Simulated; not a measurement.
**YPd2Si2: pressure against volume**

YPd2Si2, I4/mmm, a = 4.098 Å, c = 9.901 Å. The structure is a COD entry; whether it is the stable form wasn't checked. The program: PBEsol, PAW, 420 eV, Γ-centred 12×12×12 mesh on 5 atoms, Gaussian smearing 0.10 eV; no spin polarisation. Shape and atoms are relaxed at each volume; pressure is positive in compression.

```tsv
V (Å³/atom)	P (GPa)
15.631	?
16.130	4.63
16.628	0.02
17.127	-3.93
17.626	-7.30
```

Take V0 = 16.628 Å³/atom, count pressures from its P0 = 0.02 GPa, fit the third-order Birch–Murnaghan form to the other rows, and predict the missing pressure.

With the Eulerian strain f = ½[(V0/V)^(2/3) − 1] and y = (P − P0)/[3f(1 + 2f)^(5/2)], the form is the line y = B0 + 1.5 B0 (B0′ − 4) f. Rows (f, y): 0.01024, 142.6; -0.00976, 141.7; -0.01906, 141.1. Means f = -0.006193, y = 141.80; Σ(Δf)² = 0.0004483, ΣΔfΔy = 0.02251; the slope is their ratio. y = 142.1 + 50.21 f GPa, so B0 = 142.1 GPa and B0′ = 4 + 2 × (50.21)/(3 × 142.1) = 4.24. At V = 15.631, f = 0.02104, y = 143.16 and P = 10.04 GPa. The run gave 10.08 GPa, so the fit is 0.04 GPa too low, a small miss on the scale of the series. The form still works here, 33 % of the fitted range beyond its end.

Wall time of the runs with 5 atoms in the input, where recorded: PBEsol fixed-volume relaxation (4 runs), 90 to 96 s each; PBEsol cell relaxation, 2 min. They ran on one thread of Arm Neoverse V2. Each time covers all that its run computed. The hosts were shared with other jobs. The program was a development build.
